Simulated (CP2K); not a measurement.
CdTe in CP2K: the effect of dispersion

Crystal: CdTe.

```xyz
2
Lattice="4.5326 0.0000 0.0000 2.2663 3.9253 0.0000 2.2663 1.3084 3.7008" Properties=species:S:1:pos:R:3 pbc="T T T"
Te    6.7988    3.9253    2.7756
Cd    0.0000    0.0000    0.0000
```

Alike in all runs:

| Property | Result |
| --- | --- |
| Program | CP2K 2026.2 |
| Task | relaxation of cell and atoms |
| Functional | PBE |
| Potentials or basis | POTENTIAL_UZH Te GTH-PBE-q6, Cd GTH-PBE-q12; DZVP-MOLOPT-PBE-GTH basis |
| Density cutoff | 6123 eV |
| k mesh | 6 × 6 × 6 |
| Occupations | fermi-dirac, width 0.05 eV |
| Spin | no spin polarisation |

Each run relaxes the cell or the atoms first.

One run gave: gap on the mesh 0.50 eV. Which dispersion did it use?
A. D2
B. D3
C. D3(BJ)
D. none
E. D4

D.

| dispersion | gap on the mesh (eV) |
| --- | --- |
| none | 0.50 |
| D2 | 0.65 |
| D3 | 0.62 |
| D3(BJ) | 0.64 |
| D4 | 0.64 |

Caveats: spin-orbit coupling is left out, which moves the levels of the heavy elements; the basis of atomic orbitals isn't converged, which shifts pressures, moduli and gaps; the run breaks the cell's symmetry a little.

A k mesh can miss the band edges.

A gap of «none» marks a metal or a gap under the smearing width.

Not every run made on this cell is shown here.

Wall-clock times with 2 atoms in the input: PBE+D2 cell relaxation, 69 s; PBE+D3(BJ) cell relaxation, 69 s; PBE+D4 cell relaxation, 71 s; PBE+D3 cell relaxation, 73 s; PBE cell relaxation, 76 s. They ran on one thread of Arm Neoverse V1. The times give a sense of scale, and aren't a controlled comparison. The hosts were shared with other jobs, which can slow a run.
